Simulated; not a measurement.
This script for a test of the smearing width of CrO2, space group P-42_1m with the program, Python API holds a mistake.

Script `run_smear.py`:
```python
import csv

import dft as az

FUNCTIONAL = 'pbesol'
KMESH = (8, 8, 12)
MAX_SCF = 95


def main() -> None:
    cell = (
        az.Lattice.from_parameters(3.12994, 3.12994, 2.096623, alpha=90, beta=90, gamma=90)
        .space_group(113, hermann_mauguin='P-421m')
        .atom('Cr', (0.0, 0.5, 0.238451))
        .atom('O', (0.701707, 0.201707, 0.253624))
        .moments(Cr=3)
    )

    model = (
        cell.calculation()
        .functional(FUNCTIONAL)
        .pseudopotentials('paw')
        .basis(41 * az.Ry)
        .kpoints(*KMESH)
        .spin('collinear')
        .hubbard('Cr', 'd', u=4.4, j=0.9)
        .scf(max_iterations=MAX_SCF)
        .forces()
        .stress()
    )

    rows = []
    for value in [0.3, 0.2, 0.1, 0.05]:
        report = model.occupations('gaussian', width=value).run().report
        rows.append((value, report['free_energy_ev'] / len(report['lattice']['sites']), report['n_iterations'], sum(report['stress_gpa'][i][i] for i in range(3)) / 3, max(abs(f) for row in report['forces_ev_ang'] for f in row), report['magnetization_mub'], report['n_kpoints']))

    with open('smear.csv', 'w', newline='') as handle:
        writer = csv.writer(handle)
        writer.writerow(['width (eV)', 'F/atom (eV)', 'iterations', 'P (GPa)', 'max component (eV/A)', 'moment (muB)', 'k-points'])
        writer.writerows([round(v, 5) if isinstance(v, float) else v for v in row] for row in rows)

    for row in rows[:-1]:
        shift = 1000 * (row[1] - rows[-1][1])
        print(f'{row[0]}: {shift:+.2f} meV/atom' + ('  (within 2 meV)' if abs(shift) < 2 else ''))


if __name__ == '__main__':
    main()
```

Output of `python run_smear.py`:
```text
RunWarning: the starting moments were not kept: the SCF closed with an absolute magnetisation of 3.0e-6 μB, where they sum to 6 μB in size (2 sites). That is at most 0.1 of that sum. Measured as dr2_m measures the in/out step, that magnetisation stands [...]
0.3: -4.70 meV/atom
0.2: -2.06 meV/atom
0.1: -0.42 meV/atom  (within 2 meV)
```
(Warnings from the package without file and line, shortened, repeats left out.)

The script ran to its end, but the result can't be trusted. Why?

The fault: the cell is far too small. Mended:

```diff
--- before
+++ after
@@ -5,3 +5,3 @@
 FUNCTIONAL = 'pbesol'
-KMESH = (8, 8, 12)
+KMESH = (6, 6, 9)
 MAX_SCF = 95
@@ -11,3 +11,3 @@
     cell = (
-        az.Lattice.from_parameters(3.12994, 3.12994, 2.096623, alpha=90, beta=90, gamma=90)
+        az.Lattice.from_parameters(4.471343, 4.471343, 2.995176, alpha=90, beta=90, gamma=90)
         .space_group(113, hermann_mauguin='P-421m')
```

After the fix:

Running `python run_smear.py` prints:
```text
0.3: -4.10 meV/atom
0.2: -1.66 meV/atom  (within 2 meV)
0.1: -0.33 meV/atom  (within 2 meV)
```

File `smear.csv` afterwards:
```csv
width (eV),F/atom (eV),iterations,P (GPa),max component (eV/A),moment (muB),k-points
0.3,-1489.63858,14,-9.50975,0.44398,4.00003,50
0.2,-1489.63614,14,-9.68156,0.43237,4.0,50
0.1,-1489.63481,14,-9.78109,0.4227,4.0,50
0.05,-1489.63448,14,-9.80896,0.41927,4.0,50
```

Caveats:
- Other magnetic orders than the one started from may lie lower.
- The mesh is modest for a metal, so energies can be off by several to tens of meV an atom and pressures by half a GPa or more; differences at equal mesh fare better.
- The overall sign of a collinear moment is arbitrary, and semilocal functionals can give small moments to compounds that are paramagnetic.
- The narrowest width needs the finest mesh, so the last row is no converged reference.
- Pressure is positive in compression.
- At these settings the cell as given stands under about -10 GPa, so it isn't at this functional's equilibrium volume.
- The structure comes from a database of computed cells and needn't be a stable or known phase.
- Hardware and time: 2.5 min on 1 thread of Intel(R) Xeon(R) Platinum 8259CL CPU @ 2.50GHz (Skylake/Cascade Lake), with other jobs on the host, peak memory 0.64 GiB.

(Lines on the test bed's own set-up are left out of the output.)
